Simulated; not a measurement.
Level of theory: DFT PBE, scalar-relativistic, plane waves, PAW.

Structure of SiGe:

```
CELL_PARAMETERS angstrom
0.00000 2.79912 2.79912
2.79912 0.00000 2.79912
2.79912 2.79912 0.00000
ATOMIC_POSITIONS crystal
Si 0.00000 0.00000 0.00000
Ge 0.75000 0.75000 0.75000
```

Plane waves to 420 eV, a k mesh through Γ of 8×8×8 on the computed 2-atom cell and Gaussian smearing (0.02 eV); no spin polarisation.

Levels along Γ–X–U | K–Γ–L–W–X, in eV from a zero inside the gap, sorted by energy at each point. Points in fractions of the primitive reciprocal vectors: Γ (0.000 0.000 0.000), X (-0.500 -0.500 0.000), U (-0.375 -0.375 0.250), K (-0.375 0.000 0.375), L (0.000 0.000 0.500), W (-0.500 -0.250 0.250).
```tsv
point	k (1/Å, with 2π)	band 6	band 7	band 8	band 9	band 10	band 11	band 12
Γ	0.000	-12.51	-0.32	-0.32	-0.32	1.03	2.20	2.20
-	0.561	-11.50	-4.40	-2.23	-2.23	0.78	2.69	5.34
X	1.122	-8.99	-8.17	-3.21	-3.21	0.34	0.64	9.09
-	1.321	-8.99	-8.12	-3.81	-3.10	0.58	1.59	8.27
U	1.519	-9.18	-7.84	-4.50	-2.79	0.92	3.79	6.91
K	1.519	-9.18	-7.84	-4.50	-2.79	0.92	3.79	6.91
-	2.114	-11.40	-4.96	-3.09	-1.11	2.12	3.43	3.71
Γ	2.710	-12.51	-0.32	-0.32	-0.32	1.03	2.20	2.20
-	3.196	-11.77	-4.55	-1.12	-1.12	0.95	3.20	3.20
L	3.682	-10.41	-7.42	-1.60	-1.60	0.46	3.22	3.22
-	4.078	-9.91	-7.36	-3.83	-2.49	2.37	2.97	5.38
W	4.475	-8.90	-8.02	-4.11	-4.04	3.98	4.11	4.24
-	4.756	-8.95	-8.10	-3.71	-3.68	1.53	1.82	7.05
X	5.036	-8.99	-8.17	-3.21	-3.21	0.34	0.64	9.09
```

Cost: 1 run of about 0.48 core-minutes, on Arm Neoverse V1 (shared hosts).